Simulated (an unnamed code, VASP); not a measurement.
Two plane-wave programs on Cu2O (Cuprite)

```
Cu O
1.0
     4.26000    0.00000    0.00000
     0.00000    4.26000    0.00000
     0.00000    0.00000    4.26000
Cu O
4 2
Cartesian
  3.1950 1.0650 3.1950
  3.1950 3.1950 1.0650
  1.0650 3.1950 3.1950
  1.0650 1.0650 1.0650
  2.1300 2.1300 2.1300
  0.0000 0.0000 0.0000
```

Alike in both runs: task band structure; functional r2SCAN; k mesh 6 × 6 × 6; occupations fermi-dirac, width 0.05 eV; no spin polarisation.

|  | VASP | unnamed code |
| --- | --- | --- |
| version | VASP 6.6.1 | unnamed code |
| potentials or method | VASP PAW PBE potentials, release 64 (Cu, O) | unnamed-code PAW |
| plane-wave cutoff (eV) | 520 | 500 |
| valence electrons in the cell | 56 | 88 |

```tsv
	VASP	unnamed code	unnamed code less VASP
gap on the k mesh at the Fermi level (eV)	0.77	0.77	+0.006
least direct gap on the mesh (eV)	0.77	0.77	+0.006
gap along the band path (eV)	0.77	0.77	+0.006
pressure (GPa)	-0.1	-1.2	-1.17
```

The two sets of potentials don't hold the same shells in valence.

Caveats: the PAW data sets were made with another functional, which shifts forces and pressure a little (VASP); the PAW data sets come from PBE, with cores solved anew for the run's functional, which leaves a small shift of forces and pressure (unnamed code). r2SCAN opens gaps a little over a GGA but as a rule still falls short of measured ones.

How long it took:

- unnamed code: 24 s of wall time on 2 threads of an Intel Xeon at 2.5 GHz (Skylake/Cascade Lake), started by `dft run input.yaml --threads 2 --pin off --max-ram 5632MiB --backend cpu --events-out ev --progress --plain --runs-dir out`.

Each run was timed once on a host shared with other jobs, which can slow it. A time includes anything else that the run computed. The unnamed code was a development build. These times show the scale of the cost.
